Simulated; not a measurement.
Input and command of a calculation (plane waves; scalar-relativistic PAW potentials unless the input names others):

```yaml
crystal:
  lattice:
    - [0.0, 1.8202868037, 2.5738855404]
    - [1.8202868037, 0.0, 2.5738855404]
    - [1.8202868037, 1.8202868037, 0.0]
  atoms:
    - { symbol: Ag, position: [0.0, 0.0, 0.0] }
basis:
  ecutwfc: 420
kpoints:
  mp_grid: { grid: [22, 22, 22] }
hamiltonian:
  xc: pbe
scf:
  occupations: { method: gaussian, width: 0.15 }
  max_iter: 2
output:
  forces: true
  eigenvalues: true
  stress: true
```

```bash
dft run input.yaml --threads 1 --pin off --max-ram 2560MiB --backend cpu --events-out ev --progress --plain --runs-dir out
```

Abridged log:
```
Basis set: ecut = 420 eV, 325 PW (Γ), exchange–correlation on 48×48×36 points (8 copies of the dense FFT grid, shifted against one another)
Bands: 14, of which v1, the nominal top of the filled ones, is band 10 counted from 1 (9 counted from 0)
Symmetry: 16 space group operations
k-points: 834 of 10648
SCF iter   1: F=—  HF=-7590.229447 eV  |F-HF|=—  |Δ(HF+E_count)|=         —  Δρ=1.01e-3  dr2=3.29e-5  ethr=1.77e-3  ⟨swp⟩=3.5  Hψ=112463  notcnv=0
SCF iter   2: F=—  HF=-7590.229522 eV  |F-HF|=—  |Δ(HF+E_count)|=   7.48e-5  Δρ=5.60e-4  dr2=1.11e-5  ethr=1.73e-7  ⟨swp⟩=1.9  Hψ=40899  notcnv=0
```

Q: What should be changed?

A: The fault is too few SCF iterations (scf.max_iter: not typed → 2, the first being the value of the sound run). Setting it back cures it. The log, from which this was withheld above, says: «Error: did not converge after 2 iterations: dr2 = 1.11e-5 (threshold 1.00e-7), under the density mixer `msr1`, which `scf.mixing.algorithm: auto` chose by the deck's other keys (type `scf.mixing.algorithm: msr1` to keep it); raise `scf.max_iter`, which need not help a stalled SCF, or adjust the mixing (`scf.mixing`) or, under a smearing, its width (`scf.occupations.width` …» The run stopped without converging. A reference run from the same start on usual settings converged with pressure 14.35 GPa, largest force 0.000 eV/Å, no gap on the mesh.

It took 12 s on 1 thread of Arm Neoverse N1 (shared host), peak memory 0.4 GiB.